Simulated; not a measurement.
A 4-atom cell of BN (P6_3/mmc) from a materials database (r2SCAN+rVV10 geometry), in the program:

```cif
data_structure
_symmetry_space_group_name_H-M 'P6_3/mmc'
_symmetry_Int_Tables_number 194
_cell_length_a 2.4992
_cell_length_b 2.4992
_cell_length_c 7.0041
_cell_angle_alpha 90.000
_cell_angle_beta 90.000
_cell_angle_gamma 120.000
_cell_volume 37.89
loop_
_atom_site_label
_atom_site_type_symbol
_atom_site_symmetry_multiplicity
_atom_site_Wyckoff_symbol
_atom_site_fract_x
_atom_site_fract_y
_atom_site_fract_z
_atom_site_occupancy
B1 B 2 c 0.66667 0.33333 0.75000 1
N1 N 2 b 0.00000 0.00000 0.75000 1
```

G0W0@PBE with 280 empty bands, a screening cutoff of 220 eV and a 9×9×4 mesh (PAW, contour deformation) gives 5.273 eV over the mesh points, from a PBE gap of 3.664 eV; it sums over 288 bands with 251 plane waves in the screening and a wave cutoff of 420 eV. G0W0 here is at a finite number of bands, screening cutoff and k mesh, not at the basis limit. No spin polarisation and no zero-point or thermal motion.

Question: Estimate the gap with mesh 12×12×4, empty bands 61, screening cutoff 80 eV.

Answer: 4.874 eV (-0.399 eV), from a Kohn-Sham gap of 3.570 eV.

Question: Estimate the gap with potentials of the kind norm-conserving.

Answer: 5.300 eV (+0.027 eV), from a Kohn-Sham gap of 3.661 eV.

Cost: 3 timed runs behind this (inputs of 4 atoms) took 33 s to 8.5 min of wall time each, on one NVIDIA H100 GPU, with 4 threads of AMD EPYC 7R13 (Zen 3). The hosts were shared, and the program was a development build.
